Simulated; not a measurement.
Bulk crystal (AlGaN2) after relaxation:

```cif
data_structure
_symmetry_space_group_name_H-M 'P-4m2'
_symmetry_Int_Tables_number 115
_cell_length_a 3.1426
_cell_length_b 3.1426
_cell_length_c 4.4232
_cell_angle_alpha 90.000
_cell_angle_beta 90.000
_cell_angle_gamma 90.000
_cell_volume 43.68
loop_
_atom_site_label
_atom_site_type_symbol
_atom_site_symmetry_multiplicity
_atom_site_Wyckoff_symbol
_atom_site_fract_x
_atom_site_fract_y
_atom_site_fract_z
_atom_site_occupancy
Al1 Al 1 c 0.50000 0.50000 0.50000 1
Ga1 Ga 1 a 0.00000 0.00000 0.00000 1
N1 N 2 g 0.50000 0.00000 0.73964 1
```

Miller indices refer to the conventional cell of P-4m2 (No. 115), a = 3.143 Å, b = 3.143 Å, c = 4.423 Å, α = 90.00°, β = 90.00°, γ = 90.00°. The bulk's gap is 2.78 eV.

The (100) slab of 7 planes, 9.4 Å thick with 15 Å of vacuum as cut; outer planes GaN (top) and GaN (bottom).

These are results of an electronic-structure code, DFT PBEsol, scalar-relativistic, plane waves, PAW, not measurements. Cutoff 420 eV; k points 8×6×1 on the computed 14-atom cell (Γ-centred); Gaussian smearing, width 0.05 eV; no spin polarisation. A dipole correction removes the field between periodic images along c.

The slab isn't stoichiometric (Al3Ga4N7), so its surface energy depends on the chemical potentials and isn't given.

Results for the relaxed slab:

```json
{
  "Gap of the slab on the mesh": "2.14 eV",
  "Bulk valence band top under the vacuum level": "6.27 eV",
  "Bulk conduction band bottom under the vacuum level": "3.50 eV"
}
```

Relaxation lowers the energy by 0.506 J/m² a face; the largest move is 0.268 Å.

| plane (bottom to top) | atoms | spacing to next, bulk (Å) | relaxed (Å) | change (%) | rumpling (Å) |
| --- | --- | --- | --- | --- | --- |
| 1 | GaN | 1.571 | 1.439 | -8.4 | 0.196 |
| 2 | AlN | 1.571 | 1.602 | +1.9 | 0.029 |
| 3 | GaN | 1.571 | 1.567 | -0.3 | 0.011 |
| 4 | AlN | 1.571 | 1.567 | -0.3 | 0.000 |
| 5 | GaN | 1.571 | 1.602 | +1.9 | 0.011 |
| 6 | AlN | 1.571 | 1.439 | -8.4 | 0.029 |
| 7 | GaN |  |  |  | 0.196 |

Cost: 7 of the runs behind this needed 0.42 s to 1.7 min of wall time each (median 4.8 s), on 1 to 4 threads of AMD EPYC 9R45 (Zen 5) or Intel Xeon Platinum 8488C (Sapphire Rapids), where recorded. Of these: PBEsol single point (2 runs, 4 to 14 atoms), 3.3 to 17 s each on one thread; PBEsol cell relaxation (4 atoms), 18 s on one thread; PBEsol relaxation (14 atoms), 1.7 min on one thread. Launch command of the longest: `dft run input.yaml --threads 1 --pin off --max-ram 2560MiB --backend cpu --events-out ev --progress --plain --runs-dir out`. This isn't a like-for-like benchmark. Some hosts were shared with other jobs. The program was a development build.
